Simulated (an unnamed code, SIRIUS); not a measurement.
**ErAs: energy against volume and a worked fit**

```
Er As
1.0
     0.00000    2.86600    2.86600
     2.86600    0.00000    2.86600
     2.86600    2.86600    0.00000
Er As
1 1
Cartesian
  0.0000 0.0000 0.0000
  2.8660 2.8660 2.8660
```

The cell was scaled at fixed shape and fractions and run with the unnamed code, all-electron LAPW, scalar-relativistic; PBEsol, k mesh 8 × 8 × 8 on the cell of 2 atoms, fermi-dirac occupations of 0.05 eV, collinear spin, ferromagnetic start, no spin-orbit coupling. Energies are those that the program minimises, any entropy of the smearing included. For a metal such a mesh isn't converged to the digits shown. The magnetic state is the one that the start led to, which needn't be the lowest. Plain semilocal runs treat an open f shell poorly.

```tsv
V (Å³/atom)	energy over the lowest row (meV/atom)
22.1287	17.670
22.5995	7.073
23.0704	1.322
23.5412	0.000
24.0120	2.695
24.4828	?
24.9537	18.625
```

Q: Fit the third-order Birch-Murnaghan form, give V0, B0 and B′, and predict the energy left open.

A: With y = (V0/V)^(2/3), E = E0 + (9 V0 B0/16) [(y - 1)³ B′ + (y - 1)² (6 - 4y)]. Least squares through the rows shown give V0 = 23.4542 Å³/atom, E0 = -0.064 meV, B0 = 69.07 GPa (1 eV/Å³ = 160.218 GPa) and B′ = 3.85, with a largest miss of 0.009 meV. At V = 24.4828 the form with these constants gives 9.007 meV; the run gave 9.020 meV an atom. Other set-ups at this level, from all their volumes (Å³/atom, GPa): SIRIUS, all-electron FP-LAPW, apw+lo standard: V0 23.187, B0 64.87.

Wall-clock with 2 atoms in the input: PBEsol equation of state in the unnamed code, 6.6 min on 2 threads of AMD EPYC 9R45 (Zen 5). The hosts were shared, and the unnamed code was a development build.
